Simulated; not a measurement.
Starting structure, (001) slab as cut from the bulk (TaAs, I4_1md (No. 109), (0 0 1) face):

```xyz
8
Lattice="3.4287 0.0000 0.0000 0.0000 3.4287 0.0000 0.0000 0.0000 25.6328" Properties=species:S:1:pos:R:3 pbc="T T T"
As    0.0000    0.0000    7.5000
Ta    0.0000    1.7144    9.4461
As    1.7144    0.0000   10.3956
Ta    0.0000    0.0000   12.3417
As    1.7144    1.7144   13.2911
Ta    1.7144    0.0000   15.2373
As    0.0000    1.7144   16.1867
Ta    1.7144    1.7144   18.1328
```

The calculation used DFT PBEsol, scalar-relativistic, plane waves, PAW. Cutoff 420 eV; k points 10×10×1 on the computed 8-atom cell (Γ-centred); Gaussian smearing, width 0.10 eV; no spin polarisation. A dipole correction removes the field between periodic images along c.

All atoms are free. The cell is fixed. Force threshold 0.02 eV/Å.

```csv
step,E − E_final (eV),largest force (eV/Å)
1,0.082,1.163
2,0.062,1.195
3,0.003,0.237
4,0.000,0.016
5,0.000,0.016
```

**Question.** What is the final structure?

**Answer.**
```
CELL_PARAMETERS angstrom
3.42870 0.00000 0.00000
0.00000 3.42870 0.00000
0.00000 0.00000 25.63283
ATOMIC_POSITIONS crystal
As 0.00000 0.00000 0.29314
Ta 0.00000 0.50000 0.36771
As 0.50000 0.00000 0.40639
Ta 0.00000 0.00000 0.48215
As 0.50000 0.50000 0.51908
Ta 0.50000 0.00000 0.59438
As 0.00000 0.50000 0.63313
Ta 0.50000 0.50000 0.70402
```

Spin–orbit coupling is left out, which can shift energies with elements as heavy as these.

Cost: 1 run of about 6.6 core-minutes, on Intel Xeon Platinum 8259CL (Skylake/Cascade Lake) (shared hosts).